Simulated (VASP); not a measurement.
Ti3Sn:

```
CELL_PARAMETERS angstrom
5.91218 0.00000 0.00000
-2.95609 5.12010 0.00000
0.00000 0.00000 4.75622
ATOMIC_POSITIONS crystal
Ti 0.16425 0.32850 0.75000
Ti 0.67150 0.83575 0.75000
Ti 0.16425 0.83575 0.75000
Ti 0.83575 0.67150 0.25000
Ti 0.32850 0.16425 0.25000
Ti 0.83575 0.16425 0.25000
Sn 0.66667 0.33333 0.75000
Sn 0.33333 0.66667 0.25000
```

The cell is a database's computed one.

* Program: VASP 6.6.1
* Task: relaxation of cell and atoms
* Functional: LDA
* Potentials or basis: VASP PAW LDA potentials, release 64 (Ti_sv, Sn_d)
* Cutoff: 600 eV
* k mesh: 9 × 9 × 8
* Occupations: methfessel-paxton, width 0.1 eV
* Spin: no spin polarisation

At the start: pressure -8.0 GPa; volume 18.00 Å³/atom.

**Question.** Where does the relaxation end?

**Answer.** Over 8 steps the energy falls by 31.2 meV/atom and the volume is 16.82 Å³/atom (-6.5 %); space group P6_3/mmc (No. 194, to 0.05 Å).

The path:
| step | energy change (eV) | largest force (eV/Å) | pressure (GPa) | volume (Å³) |
| --- | --- | --- | --- | --- |
| 1 | 0.0000 | 0.0599 | -7.96 | 143.98 |
| 2 | -0.0041 | 0.0020 | 9.88 | 126.14 |
| 3 | -0.2491 | 0.0255 | -0.08 | 134.62 |
| 4 | -0.2491 | 0.0247 | -0.05 | 134.44 |
| 5 | -0.2486 | 0.0236 | 0.15 | 134.15 |
| 6 | -0.2493 | 0.0108 | 0.12 | 134.42 |
| 7 | -0.2493 | 0.0088 | 0.09 | 134.47 |
| 8 | -0.2493 | 0.0042 | -0.03 | 134.57 |

Final structure:
```yaml
crystal:
  lattice:
    - [5.77644, 0.00000, 0.00000]
    - [-2.88822, 5.00254, 0.00000]
    - [0.00000, 0.00000, 4.65682]
  atoms:
    - { symbol: Ti, position: [0.16395, 0.32789, 0.75000] }
    - { symbol: Ti, position: [0.67211, 0.83605, 0.75000] }
    - { symbol: Ti, position: [0.16395, 0.83605, 0.75000] }
    - { symbol: Ti, position: [0.83605, 0.67211, 0.25000] }
    - { symbol: Ti, position: [0.32789, 0.16395, 0.25000] }
    - { symbol: Ti, position: [0.83605, 0.16395, 0.25000] }
    - { symbol: Sn, position: [0.66667, 0.33333, 0.75000] }
    - { symbol: Sn, position: [0.33333, 0.66667, 0.25000] }
```

The LDA cell relaxation behind this (8 atoms in its input) needed 14 min of wall time on 2 MPI ranks of Intel Xeon 6975P-C (Granite Rapids). The command was `mpirun -np 2 vasp_std > vasp.out`. The host was shared with other jobs, which can slow a run.
